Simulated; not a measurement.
TiPt: an elastic run with cutoff 600 eV

Level of theory: DFT LDA, scalar-relativistic, plane waves, PAW.

Launched with:
```bash
dft run input.yaml --threads 1 --pin off --max-ram 2560MiB --backend cpu --events-out ev --progress --plain --runs-dir out
```

Input (bare energies are in eV):
```yaml
crystal:
  lattice:
    - [3.1166661487, 0.0, 0.0]
    - [0.0, 3.1166661487, 0.0]
    - [0.0, 0.0, 3.1166661487]
  atoms:
    - { symbol: Ti, position: [0.5, 0.5, 0.5] }
    - { symbol: Pt, position: [0.0, 0.0, 0.0] }
basis:
  ecutwfc: 600
kpoints:
  mp_grid: { grid: [14, 14, 14] }
hamiltonian:
  xc: lda
scf:
  occupations: { method: fermi_dirac, width: 0.15 }
output:
  forces: true
  stress: true
  eigenvalues: true
elastic:
  mode: relaxed_ion
  stencil: two_point
```

From the output:
```
--- Elastic constants: 2 strain directions × 2 members + reference (group order 48) ---
  dense FFT box of the reference and of every strained cell: 25×25×25
  strains applied: 11, 23; error gains: componentwise 1.00 (the most a stress slope's error grows in a printed constant), spectral 1.73 (1 for all six strains in a standard setting)
  C = ∂σ_k/∂η_j (tension-positive GPa; Voigt order 11 22 33 23 13 12):
       172.332    234.514    234.514     -0.000     -0.000     -0.000
       234.514    172.332    234.514     -0.000     -0.000     -0.000
       234.514    234.514    172.332     -0.000     -0.000     -0.000
        -0.000     -0.000     -0.000     61.021      0.000      0.000
         0.000      0.000     -0.000      0.000     61.021      0.000
         0.000     -0.000      0.000      0.000      0.000     61.021
  reference stress σ⁰ (GPa):      0.023      0.023      0.023     -0.000     -0.000     -0.000
  C* (energy form; C + prestress term) asymmetry max|C*_kj − C*_jk| = 8.527e-14 GPa — a small one proves nothing (zero by symmetry where the batch's group is 432, −43m or m−3m); a large one is finite-difference/SCF noise where every solve ...
  moduli (Voigt/Reuss/Hill, GPa): K = 213.79/213.79/213.79   G = 24.18/-329.73/-152.77   E = -601.64   ν = 0.969
  mechanically stable: NO (min eigenvalue of sym C = -62.18 GPa)
  strain η (Voigt 11):  stress-route row diagonal C_11 = 172.33 GPa, energy-path curvature d²(F+E_count+ΔE)/dδ²/Ω₀ = 172.42 GPa
         δ    σ_11 (GPa) F (eV) n_scf n_hpsi n_pw
    -2.000e-3      -0.3228      -14696.9883686       9  110991   1024   relax 0 steps, max|allowed force component| 1.97e-31 eV/Å
     2.000e-3       0.3665      -14696.9883518       5   72553   1064   relax 0 steps, max|allowed force component| 1.01e-29 eV/Å
  strain η (Voigt 23):  stress-route row diagonal C_44 = 61.02 GPa, energy-path curvature d²(F+E_count+ΔE)/dδ²/Ω₀ = 61.09 GPa
         δ    σ_23 (GPa) F (eV) n_scf n_hpsi n_pw
    -2.000e-3      -0.1220      -14696.9884024       6  136242   1024   relax 0 steps, max|allowed force component| 1.26e-29 eV/Å
     2.000e-3       0.1220      -14696.9884024       4  106268   1024   relax 0 steps, max|allowed force component| 1.26e-29 eV/Å
```

It took 2.3 min on 1 thread of Arm Neoverse N1, on a shared host, peak memory 0.73 GiB.

Beside the reference run (Plane waves to 420 eV; Γ-centred k mesh 14×14×14; Fermi-Dirac smearing of 0.15 eV. No spin polarisation.), the elastic coefficients (GPa; two-point stencil, strain 0.002 and ions relaxed unless stated):
```
      setting C11    C12   C44
reference run  172.4  234.6  61.0
cutoff 600 eV  172.3  234.5  61.0
```

In a metal, frequencies and elastic constants depend on the k mesh and the smearing, soft modes and shear constants most. Spin–orbit coupling is left out, which can shift energies with elements as heavy as these.